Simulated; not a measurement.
**BeCo: magnetic order and moments**

One table from this session's results is given with a row withheld; the runs are named, their logs left out.

Method: DFT PBE, scalar-relativistic, plane waves, PAW.

### The starting structure

Symmetry: Pm-3m, No. 221, cubic system. The conventional cell has a = 2.606 Å, b = 2.606 Å, c = 2.606 Å, α = 90.00°, β = 90.00°, γ = 90.00°. Be (site symmetry m-3m) has 8 Co at 2.26 Å as nearest neighbours. Co (site symmetry m-3m) is surrounded by 8 Be at 2.26 Å.

Coordinates:

```
CELL_PARAMETERS angstrom
2.60600 0.00000 0.00000
0.00000 2.60600 0.00000
0.00000 0.00000 2.60600
ATOMIC_POSITIONS crystal
Be 0.00000 0.00000 0.00000
Co 0.50000 0.50000 0.50000
```

Source of the structure: the Crystallography Open Database. It is taken as it stands there.

The first run:

input.yaml reads:

```yaml
crystal:
  lattice:
    - [2.606, 0.0, 0.0]
    - [0.0, 2.606, 0.0]
    - [0.0, 0.0, 2.606]
  atoms:
    - { symbol: Be, position: [0.0, 0.0, 0.0] }
    - { symbol: Co, position: [0.5, 0.5, 0.5], spin: 3.0 }
basis:
  ecutwfc: 420
kpoints:
  mp_grid: { grid: [8, 8, 8] }
hamiltonian:
  xc: pbe
scf:
  occupations: { method: gaussian, width: 0.1 }
output:
  forces: true
  stress: true
  eigenvalues: true
  populations: true
magnetization:
  spin_polarized: true
```

Run with:

```bash
$ dft run input.yaml --threads 1 --pin off --max-ram 2560MiB --backend cpu --events-out ev --progress --plain --runs-dir out
```

Steps of the session up to this table: Quick check of gap, pressure and forces; The base run, for reference; Magnetic start: no spin polarisation; Magnetic start: ferromagnetic; Start: large parallel starting moments; Start: antiferromagnetic, doubled cell, propagation vector (0, 0, 1/2); Start: antiferromagnetic, doubled cell, propagation vector (0, 1/2, 1/2); Start: antiferromagnetic, doubled cell, propagation vector (1/2, 1/2, 1/2); Magnetic start: small parallel starting moments.

One of the session's tables, all rows but one given; the rest of the session is left out.

It belongs to the step «Which state is lowest». 

| start | energy above the lowest (meV/atom) | pressure (GPa) |
| --- | --- | --- |
| ferromagnetic | 0.00 | -2.9 |
| large parallel starting moments | 0.00 | -2.9 |
| small parallel starting moments | 0.00 | -2.9 |
| antiferromagnetic, doubled cell, propagation vector (0, 0, 1/2) | ? | ? |
| no spin | 5.51 | -3.4 |
| antiferromagnetic, doubled cell, propagation vector (0, 1/2, 1/2) | 5.51 | -3.4 |
| antiferromagnetic, doubled cell, propagation vector (1/2, 1/2, 1/2) | 5.51 | -3.4 |

Estimate the missing values for antiferromagnetic, doubled cell, propagation vector (0, 0, 1/2).

The run gave: energy above the lowest (meV/atom): 5.41; pressure (GPa): -3.3. In the column «energy above the lowest (meV/atom)» it lies between small parallel starting moments (0.00) and no spin (5.51).

Caveats from the session: Only these starts were tried, so a lower state is not ruled out. Warnings in the runs' records: seeded moment not kept.

Run times: 9 of the runs behind this (PBE single point; inputs of 2 to 4 atoms) needed 2.8 to 22 s of wall time each (median 7.7 s), on one thread of Arm Neoverse V2. The hosts were shared, and the program was a development build.
